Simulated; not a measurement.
## SbAs under changes of volume

One of the cells (26.599 Å³/atom); the others are scaled copies at fixed shape and fractional positions:

```
CELL_PARAMETERS angstrom
2.03271 1.17359 3.71659
-2.03271 1.17359 3.71659
0.00000 -2.34718 3.71659
ATOMIC_POSITIONS crystal
Sb 0.77090 0.77090 0.77090
As 0.22910 0.22910 0.22910
```

The cell is a database's computed one.

| Quantity | Value |
| --- | --- |
| Program | unnamed code |
| Functional | r2SCAN |
| Potentials or basis | built-in PAW |
| Cutoff | 500 eV (not typed: the program's choice for these potentials) |
| k mesh | 8 × 8 × 8 |
| Occupations | fermi-dirac, width 0.05 eV |
| Spin | no spin polarisation |

```csv
volume (Å³/atom),energy over the lowest point (meV/atom),pressure (GPa),largest force (eV/Å)
25.003,19.43,4.3,0.346
25.535,?,?,?
26.067,1.66,1.2,0.062
26.599,0.00,-0.2,0.063
27.131,2.53,-1.4,0.179
27.663,8.83,-2.4,0.287
28.194,18.52,-3.4,0.388
```

Problem. What does the run at 25.535 Å³/atom give?

Solution. Energy over the lowest point 7.97 meV/atom; pressure 2.6 GPa; largest force 0.198 eV/Å.

Worked out: A Birch-Murnaghan fit of order 3 (a polynomial in V^(-2/3)) to the other rows has its minimum at 26.54 Å³/atom with B0 = V·E''(V) = 64 GPa and B' = 4.2 at fixed shape and positions, which overstates the stiffness. It gives 7.97 meV/atom at 25.535 Å³/atom, against the run's 7.97, and -dE/dV = 2.6 GPa, against 2.6.

Energies are extrapolated to zero smearing.

Caveats: the PAW data sets come from PBE, with cores solved anew for the run's functional, which leaves a small shift of forces and pressure.

Timing: 7 timed runs behind this (r2SCAN single point; inputs of 2 atoms) took 4.5 to 6.6 s of wall time each (median 5.5 s), on 2 threads of AMD EPYC 7B13 (Zen 3). Launch command: `dft run input.yaml --threads 2 --pin off --max-ram 5120MiB --backend cpu --events-out ev --progress --plain --runs-dir out`. The hosts were shared, so the times are rough. The program was a development build.
